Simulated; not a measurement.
The system is TiS2.

```xyz
3
Lattice="3.4120 0.0000 0.0000 -1.7060 2.9549 0.0000 0.0000 0.0000 5.6950" Properties=species:S:1:pos:R:3 pbc="T T T"
Ti    0.0000    0.0000    0.0000
S     1.7060    0.9850    4.2713
S     0.0000    1.9699    1.4238
```

* Program: an electronic-structure code
* Task: relaxation of cell and atoms
* Functional: BLYP
* Dispersion: D3(BJ)
* Potentials or basis: built-in PAW
* Cutoff: 420 eV (not typed: the program's choice for these potentials)
* k mesh: 9 × 9 × 5
* Occupations: fermi-dirac, width 0.05 eV
* Spin: no spin polarisation

At the start: volume 19.14 Å³/atom.

Q: Where does the relaxation end?

A: It ends after 6 steps and the volume is 17.84 Å³/atom (-6.8 %); space group P-3m1 (No. 164, to 0.05 Å).

Step by step:
```csv
step,energy change (eV),largest force (eV/Å),volume (Å³)
1,0.0000,0.0458,57.42
2,-0.0335,0.2989,52.87
3,-0.0414,0.0967,53.45
4,-0.0428,0.0040,53.49
5,-0.0429,0.0005,53.53
6,-0.0425,0.0006,53.53
```

Final structure:
```
CELL_PARAMETERS angstrom
3.38293 0.00000 0.00000
-1.69146 2.92970 0.00000
0.00000 0.00000 5.40102
ATOMIC_POSITIONS crystal
Ti 0.00000 0.00000 0.00000
S 0.66667 0.33333 0.73680
S 0.33333 0.66667 0.26320
```

Caveat: the plane-wave basis is chosen anew once the cell has moved, so the energies of steps on either side of that aren't comparable; the PAW data sets come from PBE, with cores solved anew for the run's functional, which leaves a small shift of forces and pressure.

Timing: the BLYP+D3(BJ) cell relaxation behind this (3 atoms in its input) took 5 s of wall time on 2 threads of Intel Xeon Platinum 8488C (Sapphire Rapids), with a peak memory of 0.43 GiB. Command: `dft run input.yaml --threads 2 --pin off --max-ram 5632MiB --backend cpu --events-out ev --progress --plain --runs-dir out`. The host was shared with other jobs. The program was a development build.
